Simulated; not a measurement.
Input file:

```yaml
crystal:
  lattice:
    - [9.7955623045, 0.0598728572, 0.0]
    - [0.0598728572, 9.8239867922, 0.0]
    - [0.0, 0.0, 4.2736978077]
  atoms:
    - { symbol: K, position: [0.0, 0.0, 0.0] }
basis:
  ecutwfc: 420
kpoints:
  mp_grid: { grid: [4, 4, 8] }
hamiltonian:
  xc: pbe
scf:
  occupations: { method: gaussian, width: 0.1 }
output:
  forces: true
  stress: true
  eigenvalues: true
  populations: true
```

Run as
```bash
dft run input.yaml --threads 1 --pin off --max-ram 1331MiB --backend cpu --events-out ev --progress --plain --runs-dir out
```

Theory: DFT PBE, scalar-relativistic, plane waves, PAW.

Abridged output:

```
Pseudopotentials: kind: paw
Pseudopotential: K, paw, valence charge 9, recommended cutoff 420 eV (normal)
Functional definition: PBE
Crystal: 1 atom, lattice volume = 411.249 Å³
Basis set: ecut = 420 eV, 8039 PW (Γ), exchange–correlation on 144×144×60 points (8 copies of the dense FFT grid, shifted against one another)
Bands: 9, of which v1, the nominal top of the filled ones, is band 5 counted from 1 (4 counted from 0)
Symmetry: 4 space group operations
Space group: P2/m (ITA 10), of the structure as read, at distance tolerance 7.4e-5 Å
k-points: 50 of 128
Initial density: superposition of atomic densities (neutral atoms: chi_scale 0, normalization atom), corrected by the library's trained network
Initial wavefunctions: pseudopotential atomic-orbital guess
Functional: x = pbe(κ = 0.804, μ = 0.21951497), c = pbe(β = 0.06672455)
SCF iter   1: F=—  HF=-1537.288809 eV  |F-HF|=—  |Δ(HF+E_count)|=         —  Δρ=2.91e-4  dr2=1.25e-3  ethr=1.77e-3  ⟨swp⟩=6.7  Hψ=3779  notcnv=0
SCF iter   2: F=—  HF=-1537.289588 eV  |F-HF|=—  |Δ(HF+E_count)|=   7.79e-4  Δρ=1.00e-4  dr2=1.47e-4  ethr=1.39e-5  ⟨swp⟩=1.7  Hψ=1024  notcnv=0  defer=19
SCF iter   3: F=—  HF=-1537.289728 eV  |F-HF|=—  |Δ(HF+E_count)|=   1.39e-4  Δρ=5.64e-5  dr2=3.57e-5  ethr=1.64e-6  ⟨swp⟩=2.6  Hψ=605  notcnv=0  defer=19
SCF iter   4: F=—  HF=-1537.289754 eV  |F-HF|=—  |Δ(HF+E_count)|=   2.67e-5  Δρ=1.80e-5  dr2=9.17e-6  ethr=3.97e-7  ⟨swp⟩=2.6  Hψ=660  notcnv=0  defer=19
SCF iter   5: F=—  HF=-1537.289755 eV  |F-HF|=—  |Δ(HF+E_count)|=   7.79e-7  Δρ=1.06e-5  dr2=1.88e-6  ethr=1.02e-7  ⟨swp⟩=1.6  Hψ=460  notcnv=0  defer=19
SCF iter   6: F=-1537.289756 eV  HF=-1537.289756 eV  |F-HF|=3.05e-8  |Δ(HF+E_count)|=   1.04e-6  Δρ=1.42e-6  dr2=1.33e-8  ethr=1.11e-9  ⟨swp⟩=6.1  Hψ=2700  notcnv=0
SCF 1 converged in 6 iterations: F = -1537.289756 eV  dr2 = 1.33e-8
SCF converged after 6 iterations
Free energy (F): -1537.289756 eV
Harris-Foulkes:  -1537.289756 eV  (|F-HF|=3.05e-8)
Internal energy: -1537.276374 eV  (E = F + TS)
E sigma→0 (E₀):  -1537.283065 eV
Entropy (-TS):   -0.013382 eV (-13.382 meV/atom)
Fermi energy:    -1.614804 eV
--- Per-component energies (eV) ---
  E_band       = -176.350633
  E_kinetic    = 251.533117
  E_local      = -1198.967314  (includes V_loc(G=0)·N_el)
  E_nonlocal   = 13.172159
  E_hartree    = 474.504675
  E_xc         = -133.089801
  E_vxc        = -162.146731  (∫ρ·V_xc dr)
  E_paw        = -781.881331  (= ΣΔE_a)
  E_vpaw       = -28.951132  (= ΣTr[D̂ρ^β])
  E_aug_tail   = -0.000003  (compensation charges beyond the density's cutoff)
  E_ewald      = -162.547877
  E_smearing   = -0.013382  (= −TS)
--- Forces (eV/Å), atoms counted from 1 ---
  atom   1  K      0.00000000     0.00000000     0.00000000
--- Stress (GPa, compression-positive) ---
       -0.006076      -0.000067       0.000000
       -0.000067      -0.005894       0.000000
        0.000000       0.000000      -0.002302
  P = ⅓ Tr σ = -0.0048 GPa (-0.048 kbar)
--- Band table (eV; the first three rows and the last of 50) ---
  k-point 0: bands = ["-34.1890", "-17.6795", "-17.6795", "-17.5979", "-2.2620", "-0.1964", "-0.1902", "0.2679", "0.5099"]
  k-point 1: bands = ["-34.1884", "-17.6782", "-17.6782", "-17.6110", "-2.1079", "-0.1026", "-0.0967", "0.4112", "0.6329"]
  k-point 2: bands = ["-34.1867", "-17.6750", "-17.6749", "-17.6424", "-1.6614", "0.1650", "0.1701", "0.8099", "0.9979"]
  k-point 49: bands = ["-34.1845", "-17.6862", "-17.6704", "-17.6704", "-0.1239", "0.2344", "0.6805", "0.6831", "1.5260"]
--- Löwdin populations: 1 site ---
  site symbol q [e]
     0      K      8.9771
  spilling = 0.002540 (of n_electrons = 9.000000)
```

The run converged.

Run time: the PBE single point behind this needed 26 s on one thread (processor not recorded). The program was a development build.
